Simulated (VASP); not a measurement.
LaGe3Rh:

```xyz
5
Lattice="-2.2161 2.2161 5.0507 2.2161 -2.2161 5.0507 2.2161 2.2161 -5.0507" Properties=species:S:1:pos:R:3 pbc="T T T"
La    0.0000    0.0000    5.8455
Rh    0.0000    0.0000    2.4130
Ge    0.0000    0.0000    0.0038
Ge    0.0000    2.2161    3.4539
Ge    2.2161    0.0000    3.4539
```

The cell is a database's computed one.

| Property | Result |
| --- | --- |
| Program | VASP 6.6.1 |
| Task | relaxation of cell and atoms |
| Functional | RPBE |
| Potentials or basis | VASP PAW PBE potentials, release 64 (La, Rh_pv, Ge_d) |
| Cutoff | 600 eV |
| k mesh | 7 × 7 × 7 |
| Occupations | fermi-dirac, width 0.05 eV |
| Spin | no spin polarisation |

At the start: pressure 4.3 GPa; volume 19.84 Å³/atom.

Q: Where does the relaxation end?

A: Over 8 steps the energy falls by 10.8 meV/atom and the volume is 20.68 Å³/atom (+4.2 %); space group I4mm (No. 107, to 0.05 Å).

Step by step:
| step | energy change (eV) | largest force (eV/Å) | pressure (GPa) | volume (Å³) |
| --- | --- | --- | --- | --- |
| 1 | 0.0000 | 0.1471 | 4.32 | 99.22 |
| 2 | -0.0144 | 0.1450 | -3.13 | 107.09 |
| 3 | -0.0536 | 0.0441 | -0.02 | 103.33 |
| 4 | -0.0536 | 0.0416 | 0.06 | 103.25 |
| 5 | -0.0538 | 0.0184 | 0.06 | 103.27 |
| 6 | -0.0538 | 0.0213 | 0.03 | 103.29 |
| 7 | -0.0538 | 0.0228 | 0.05 | 103.29 |
| 8 | -0.0539 | 0.0073 | 0.01 | 103.41 |

Final structure:
```
La Rh Ge
1.0
    -2.24808    2.24808    5.11542
     2.24808   -2.24808    5.11542
     2.24808    2.24808   -5.11542
La Rh Ge
1 1 3
Direct
  0.57884 0.57884 0.00000
  0.23877 0.23877 0.00000
  0.00052 0.00052 0.00000
  0.84184 0.34184 0.50000
  0.34184 0.84184 0.50000
```

Caveat: the PAW data sets were made with another functional, which shifts forces and pressure a little.

Time and hardware: the RPBE cell relaxation behind this (5 atoms in its input) took 13 min of wall time on one MPI rank of Intel Xeon 6975P-C (Granite Rapids). Command: `mpirun -np 1 vasp_std > vasp.out`. The host was shared, so the time is rough.
